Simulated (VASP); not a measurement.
Input of a VASP 6.6.1 run:

INCAR

```
SYSTEM = TiNi
PREC = Accurate
ENCUT = 600
EDIFF = 1E-6
ISMEAR = 1
SIGMA = 0.1
LREAL = .FALSE.
LASPH = .TRUE.
NELM = 80
ALGO = Normal
ISIF = 3
LWAVE = .FALSE.
LCHARG = .FALSE.
GGA = PS
IBRION = 2
NSW = 90
EDIFFG = -0.01
KPAR = 2
```

Contents of KPOINTS:

```
regular mesh
0
G
  14 10 8
  0 0 0
```

POSCAR

```
TiNi
1.0
    2.8837000000      0.0000000000      0.0000000000
    0.0000000000      4.1062000000      0.0000000000
   -0.6445746915      0.0000000000      4.6226773873
Ti Ni
2 2
Direct
    0.4113000000      0.7500000000      0.7184000000
    0.5887000000      0.2500000000      0.2816000000
    0.9613000000      0.2500000000      0.8252000000
    0.0387000000      0.7500000000      0.1748000000
```

Potentials or basis: VASP PAW PBE potentials, release 64 (Ti_sv, Ni).

Run with:

```sh
$ cat potpaw_PBE.64/Ti_sv/POTCAR potpaw_PBE.64/Ni/POTCAR > POTCAR
$ mpirun -np 2 vasp_std > vasp.out
```

Task: Predict the relaxed cell.

Result: a = 2.887 Å, b = 3.983 Å, c = 4.711 Å, α = 90.00°, β = 101.88°, γ = 90.00°.

Task: Predict the relaxed volume.

Result: 13.25 Å³/atom.

Task: Predict the space group after relaxing (to 0.05 Å).

Result: P2_1/m (No. 11).

The path:
```tsv
step	energy change (eV)	largest force (eV/Å)	pressure (GPa)	volume (Å³)
1	0.0000	0.1505	-5.94	54.74
2	0.0011	0.2598	7.38	50.81
3	-0.0413	0.1159	0.09	52.74
4	-0.0413	0.1188	0.27	52.70
5	-0.0451	0.0785	0.29	52.71
6	-0.0470	0.0966	0.24	52.74
7	-0.0470	0.0775	0.20	52.73
8	-0.0482	0.0685	-0.14	52.88
9	-0.0487	0.0550	-0.94	53.21
10	-0.0489	0.0578	-0.78	53.12
11	-0.0494	0.0522	-0.68	53.08
12	-0.0503	0.0594	-0.12	52.97
13	-0.0504	0.0697	0.09	52.93
14	-0.0508	0.0669	0.12	52.93
15	-0.0520	0.0603	0.10	52.92
16	-0.0533	0.0464	0.19	52.91
17	-0.0523	0.1171	0.33	52.87
18	-0.0535	0.0485	0.29	52.90
19	-0.0540	0.0497	-0.40	53.12
20	-0.0540	0.0497	-0.52	53.11
21	-0.0540	0.0496	-0.32	53.07
22	-0.0547	0.0238	-0.24	53.03
23	-0.0549	0.0172	0.16	52.96
24	-0.0550	0.0109	0.15	52.97
25	-0.0550	0.0206	-0.13	53.06
26	-0.0550	0.0194	-0.24	53.05
27	-0.0550	0.0167	-0.12	53.03
28	-0.0552	0.0182	-0.02	53.00
29	-0.0552	0.0224	0.19	52.95
30	-0.0553	0.0218	0.20	52.97
31	-0.0552	0.0326	-0.16	53.06
32	-0.0553	0.0264	-0.04	53.02
33	-0.0553	0.0251	-0.10	53.01
34	-0.0553	0.0227	0.00	52.99
35	-0.0554	0.0196	0.06	53.00
36	-0.0555	0.0117	0.06	53.01
37	-0.0554	0.0225	0.07	53.03
38	-0.0555	0.0066	-0.02	53.02
```

Caveat: the PAW data sets were made with another functional, which shifts forces and pressure a little. Spin polarisation is off, so any magnetic state and its effect on volume and gap are missing.

Time and hardware: the PBEsol cell relaxation behind this (4 atoms in its input) took 52 min of wall time on 2 MPI ranks of Intel Xeon 6975P-C (Granite Rapids). The host was shared with other jobs, which can slow a run.
